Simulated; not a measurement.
# Gradients around a point defect in PbF2 with an F vacancy

Defect: an F vacancy, cell charge +1, 23 atoms; a supercell of PbF2 (space group Pnma) built from a computed structure from the Materials Project (it need not be an observed phase), with the ions relaxed around the defect (PBE).

Space group Cm (No. 8); a = 12.8162, b = 7.7593, c = 9.9899 Å, β = 129.90°.

| site | Wyckoff | site symmetry | x | y | z |
| --- | --- | --- | --- | --- | --- |
| Pb1 | 2a | m | 0.0423 | 0.5000 | 0.0967 |
| Pb2 | 2a | m | 0.5731 | 0.5000 | 0.1367 |
| Pb3 | 4b | 1 | 0.6928 | 0.2577 | 0.8955 |
| Pb5 | 2a | m | 0.4533 | 0.0000 | 0.3953 |
| Pb6 | 2a | m | 0.4442 | 0.5000 | 0.3929 |
| Pb7 | 4b | 1 | 0.8082 | 0.2542 | 0.6011 |
| F9 | 2a | m | 0.8040 | 0.5000 | 0.8426 |
| F10 | 4b | 1 | 0.4371 | 0.2605 | 0.1536 |
| F12 | 2a | m | 0.9653 | 0.5000 | 0.6539 |
| F13 | 2a | m | 0.4773 | 0.5000 | 0.6651 |
| F14 | 4b | 1 | 0.7761 | 0.2708 | 0.3343 |
| F16 | 4b | 1 | 0.5931 | 0.2458 | 0.5707 |
| F18 | 2a | m | 0.6705 | 0.0000 | 0.4320 |
| F19 | 2a | m | 0.6595 | 0.5000 | 0.4380 |
| F20 | 4b | 1 | 0.0156 | 0.2388 | 0.9301 |
| F22 | 2a | m | 0.2297 | 0.0000 | 0.0650 |
| F23 | 2a | m | 0.2235 | 0.5000 | 0.0647 |

One atom of each set is listed; the run and its k-mesh use a cell of 23 atoms with edges of 8.59, 9.99, 7.49 Å.

The vacancy sits at fractional position (0.3112, 0.5000, 0.8465).

The numbers come from a DFT calculation (PBE, plane waves and PAW, scalar-relativistic, 420 eV cutoff, Γ-centred 3×3×3 k-points, Fermi–Dirac smearing 0.01 eV, cell charge +1).

V_zz is the principal component of the electric field gradient with the largest magnitude, and η = (V_xx − V_yy)/V_zz.

The last gradient column comes from a run on the pure host: its own cell of 12 atoms at the same lattice, PBE, 4×7×4 k-points, ions relaxed with PBE. Small differences can come from the two k-meshes. Its pressure is 3 GPa.

**Question.** List the sites by distance from the defect with their parameters.

**Answer.** The run is not spin-polarised.

```
site  atoms alike  distance (Å)  V_zz (10²¹ V/m²)     η  V_zz (η) in the pure host
 Pb2            1          2.68             12.11  0.50               -3.86 (0.62)
 Pb3            2          2.74              6.91  0.48               -3.86 (0.62)
 F20            2          2.86              1.26  0.49               -1.89 (0.60)
 F10            2          3.02              1.28  0.70               -0.86 (0.95)
 F23            1          3.03             -1.69  0.69               -1.89 (0.60)
 F16            2          3.03             -2.11  0.61               -1.89 (0.60)
 Pb7            2          3.13              5.82  0.88               -3.86 (0.62)
 F18            1          3.29             -1.77  0.50               -1.89 (0.60)
 F12            1          3.52             -1.36  0.40               -0.86 (0.95)
 F13            1          3.57             -0.69  0.38               -0.86 (0.95)
 Pb5            1          3.85              3.18  0.37               -3.86 (0.62)
  F9            1          3.88              1.53  0.33               -0.86 (0.95)
 Pb1            1          4.54             -5.44  0.12               -3.86 (0.62)
 Pb6            1          4.56             -7.77  0.33               -3.86 (0.62)
 F14            2          5.02             -1.56  0.77               -0.86 (0.95)
```

The nearest sites are listed, then the nearest (where missing) and the farthest of each element, and those where the tensor moves most: 15 of 17 sites, with |V_zz| up to 3.46 on the others.

Against the pure host, among the host's own atoms, the gradient tensor moves most on Pb2 at 2.68 Å, by 11.85 along its most changed direction (V_zz from -3.86 to 12.11, now along another axis); on F14, the farthest listed (5.02 Å), it moves by 1.77. On Pb2, Pb3, F20, F10, Pb7, F13, Pb5, F9 and F14 the largest value lies along another axis than in the host, so the two V_zz can't be compared directly.

The defect repeats with the cell of 23 atoms, so it feels its images. F9, Pb1 and F14 lie about as near to a second image as to the first, so V_zz and η there (zeros too) aren't those beside a lone defect. A uniform background compensates the cell's charge. Spin–orbit coupling is left out, which by the program's warning shifts gradients at and beside heavy atoms such as Pb by some per cent, and by up to a factor of two. Where η is near 1 the sign of V_zz means little.

Of two timed runs behind this (inputs of 12 to 23 atoms), the shorter needed 2 min of wall time and the longer 3.2 min, on one thread of Arm Neoverse V1 or Intel Xeon Platinum 8488C (Sapphire Rapids). Launch command: `dft run input.yaml --threads 1 --pin off --max-ram 3072MiB --backend cpu --events-out ev --progress --plain --runs-dir out`. The machines were shared, and the program was a development build.
